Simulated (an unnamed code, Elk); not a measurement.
## unnamed-code LAPW against Elk on CdTe

```yaml
crystal:
  lattice:
    - [4.63327, 0.00000, 0.00000]
    - [-2.31663, 4.01253, 0.00000]
    - [0.00000, 0.00000, 7.60243]
  atoms:
    - { symbol: Cd, position: [0.33333, 0.66667, 0.00036] }
    - { symbol: Cd, position: [0.66667, 0.33333, 0.50036] }
    - { symbol: Te, position: [0.33333, 0.66667, 0.37464] }
    - { symbol: Te, position: [0.66667, 0.33333, 0.87464] }
```

Atoms are numbered in the order listed.

Structure from Materials Project entry mp-12779 (possibly hypothetical), not relaxed further.

No spin–orbit coupling, which matters for the heavy atoms here.

Methods: DFT, PBE, all-electron LAPW, scalar-relativistic (unnamed code); DFT, PBE, all-electron APW+lo, Dirac cores, scalar-relativistic bands (Elk 11.2.3 with local patches).

For LAPW: a Γ-centred 8×8×4 k mesh, Fermi–Dirac smearing of 0.01 eV, basis error target 0.5 meV/atom, no spin polarisation. Elk uses a Γ-centred 7×7×4 k mesh, Fermi–Dirac smearing of 0.0272 eV, R·Kmax = 8 on the mean sphere radius, lmax = 10.

Levels are in eV from the valence-band top of each run, named by the unnamed code's filling and matched by band index.

**Question.** Give the gap or its absence and band levels at some symmetry points and field gradients as each program finds them.

**Answer.** Gap: 0.69 eV, direct at Γ.
```
                                               quantity  unnamed    Elk  difference
                                          band gap (eV)   0.694   0.680      -0.014
      third level below zero at L (0.500, 0.000, 0.500)  -1.345  -1.349      -0.004
        highest filled level at L (0.500, 0.000, 0.500)  -1.288  -1.291      -0.003
          lowest empty level at L (0.500, 0.000, 0.500)   2.259   2.252      -0.007
           third empty level at L (0.500, 0.000, 0.500)   3.859   3.858      -0.001
      third level below zero at M (0.500, 0.000, 0.000)  -1.741  -1.745      -0.004
        highest filled level at M (0.500, 0.000, 0.000)  -0.733  -0.735      -0.002
          lowest empty level at M (0.500, 0.000, 0.000)   2.482   2.478      -0.004
           third empty level at M (0.500, 0.000, 0.000)   4.123   4.126      +0.003
      third level below zero at K (0.333, 0.333, 0.000)  -1.831  -1.834      -0.003
        highest filled level at K (0.333, 0.333, 0.000)  -1.653  -1.654      -0.001
          lowest empty level at K (0.333, 0.333, 0.000)   3.436   3.441      +0.005
           third empty level at K (0.333, 0.333, 0.000)   4.039   4.027      -0.012
Vzz at Te3 (10²¹ V/m²; the unnamed code by crystal-made datasets)   0.810   0.865      +0.055
```

**Question.** How closely do the listed levels (all under 8 eV) agree, and where least?

**Answer.** On average within 4 meV; the largest difference is 12 meV, for the third empty level at K (0.333, 0.333, 0.000). Mesh, smearing or basis can differ between the runs, so the differences give a measure of numerical error and don't rank the programs.

Wall time of the runs with 4 atoms in the input: unnamed code (2 runs), 47 s to 3.1 min each. They ran on one thread of Arm Neoverse N1 or Intel Xeon Platinum 8488C (Sapphire Rapids), where recorded. Each time covers all that its run computed. Some hosts were shared, so the times are rough. The unnamed code was a development build.
